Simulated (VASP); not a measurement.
Runs of VASP 6.6.1 on TaRu. Symmetry: Pm-3m, No. 221, cubic system. Conventional cell: a = 3.088 Å, b = 3.088 Å, c = 3.088 Å, α = 90.00°, β = 90.00°, γ = 90.00°. Ta (site symmetry m-3m) has 8 Ru at 2.67 Å as nearest neighbours. Ru (site symmetry m-3m) is surrounded by 8 Ta at 2.67 Å. 

```tsv
task	cell	k mesh	cutoff (eV)	target pressure	gap on the mesh (eV)	pressure (GPa)
single point	Pm-3m, 14.72 Å³/atom	14 × 14 × 14	520	-	none	15.3
relaxation of cell and atoms	relaxed	14 × 14 × 14	600	-	none	0.0
relaxation of cell and atoms	relaxed to 15 GPa	14 × 14 × 14	600	15 GPa	none	15.0
single point	Pm-3m, 15.48 Å³/atom	14 × 14 × 14	520	-	none	0.2
single point	Pm-3m, 16.19 Å³/atom	6 × 6 × 6	520	-	none	(a)
```

Alike in all rows: level PBEsol; potentials or basis VASP PAW PBE potentials, release 64 (Ta_pv, Ru_pv); no spin polarisation; smearing gaussian 0.1 eV.

Q: Estimate the missing entries.

A: (a) -10.9.

Caveats: the PAW data sets were made with another functional, which shifts forces and pressure a little (some runs); so large a pressure means that the cell lies far from this level's equilibrium, or that cutoff or potentials fall short (some runs); the potentials were made for another functional, which shifts forces and pressure (some runs); the cell is relaxed towards a set pressure, so the enthalpy falls and the energy may rise (some runs).

A k mesh can miss the band edges, and the runs leave out spin-orbit coupling on Ru, Ta.

A gap of «none» marks a metal or a gap under the smearing width.

Wall-clock times with 2 atoms in the input: PBEsol single point (3 runs), 5 to 18 s each; PBEsol cell relaxation (2 runs), 59 to 60 s each. They ran on one MPI rank of Intel Xeon 6975P-C (Granite Rapids). Launch command: `mpirun -np 1 vasp_std > vasp.out`. Each time covers all that its run computed. The hosts were shared with other jobs, which can slow a run.
